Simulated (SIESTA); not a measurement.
Wanted: the native input for a SIESTA 5.4.2 run.

| Property | Result |
| --- | --- |
| Task | band structure |
| Functional | PBE |
| Potentials or basis | PseudoDojo 0.4 standard (PBE files) |
| Basis | DZP (energy shift 0.003 Ry; two zetas on semicore shells) |
| Grid cutoff | 500 Ry |
| Energy shift | 0.003 Ry |
| k mesh | 7 × 7 × 3 |
| Occupations | fermi-dirac, width 0.05 eV |
| Spin | no spin polarisation |

BiS, a slab with vacuum:

```
Bi S
1.0
     2.84711   -2.80452    0.00000
     2.84711    2.80452    0.00000
    -1.65829    0.00000   10.92523
Bi S
2 2
Direct
  0.81083 0.81083 0.65729
  0.18918 0.18918 0.34271
  0.26639 0.26639 0.61440
  0.73361 0.73361 0.38560
```

One way to write it, as run:

BiS.fdf

```
SystemName                      BiS
SystemLabel                     BiS
NumberOfSpecies                 2
NumberOfAtoms                   4
%block ChemicalSpeciesLabel
  1  83 Bi
  2  16 S
%endblock ChemicalSpeciesLabel

LatticeConstant                 1.0 Ang
%block LatticeVectors
     2.8471080000    -2.8045160000     0.0000000000
     2.8471080000     2.8045160000     0.0000000000
    -1.6582870000     0.0000000000    10.9252300000
%endblock LatticeVectors
AtomicCoordinatesFormat         Fractional
%block AtomicCoordinatesAndAtomicSpecies
     0.8108250000     0.8108250000     0.6572910000  1  Bi
     0.1891750000     0.1891750000     0.3427090000  1  Bi
     0.2663910000     0.2663910000     0.6144050000  2  S
     0.7336090000     0.7336090000     0.3855950000  2  S
%endblock AtomicCoordinatesAndAtomicSpecies

%block kgrid.MonkhorstPack
    7   0   0  0.0
    0   7   0  0.0
    0   0   3  0.0
%endblock kgrid.MonkhorstPack
XC.Functional                   GGA
XC.Authors                      PBE
PAO.BasisSize                   DZP
PAO.EnergyShift                 0.003 Ry
Mesh.Cutoff                     500 Ry
OccupationFunction              FD
ElectronicTemperature           0.05 eV
MaxSCFIterations                120
SCF.MustConverge                false
SCF.Mixer.Method                Pulay
SCF.Mixer.Weight                0.25
SCF.Mixer.History               8
SCF.DM.Tolerance                5.0e-05
SCF.H.Tolerance                 1.0e-03 eV
WriteForces                     true
Charge.Mulliken                 end
BandLinesScale                  ReciprocalLatticeVectors
%block BandLines
    1    0.000000   0.000000   0.000000  \Gamma
   12   -0.500000  -0.500000   0.000000  Y
    2   -0.508258  -0.508258   0.213587  F
    2   -0.500000  -0.500000   0.500000  L
    2   -0.521026  -0.478974   0.500000  I
    1   -0.478974   0.478974   0.500000  I1
   11    0.000000   0.000000   0.500000  Z
   11   -0.491742  -0.491742   0.786413  F1
    1   -0.500000  -0.500000   0.000000  Y
    2   -0.501835  -0.498165   0.000000  X1
    1   -0.498165   0.498165   0.000000  X
   12    0.000000   0.000000   0.000000  \Gamma
    8   -0.500000   0.000000   0.000000  N
    1   -0.500000   0.000000   0.500000  M
    8    0.000000   0.000000   0.000000  \Gamma
%endblock BandLines
%block PAO.Basis
  Bi 4
  n=6 0 2
    5.784 0.000
  n=6 1 2
    8.130 0.000
  n=5 2 2
    3.882 0.000
  n=6 2 1
    8.130
%endblock PAO.Basis
```

Potentials or basis: PseudoDojo 0.4 standard (PBE files), DZP (energy shift 0.003 Ry; two zetas on semicore shells).

Run with:

```console
$ siesta < BiS.fdf > BiS.out 2>&1
```

It gave:

* Largest force: 0.305 eV/Å
* Band gap on the k mesh: none (metal or under the smearing width)

Caveat: spin-orbit coupling is left out, which moves the levels of the heavy elements; the basis of atomic orbitals isn't converged, which shifts pressures, moduli and gaps.

It took 36 s on 1 thread of Arm Neoverse V1, with other jobs on the host, peak memory 0.3 GiB.
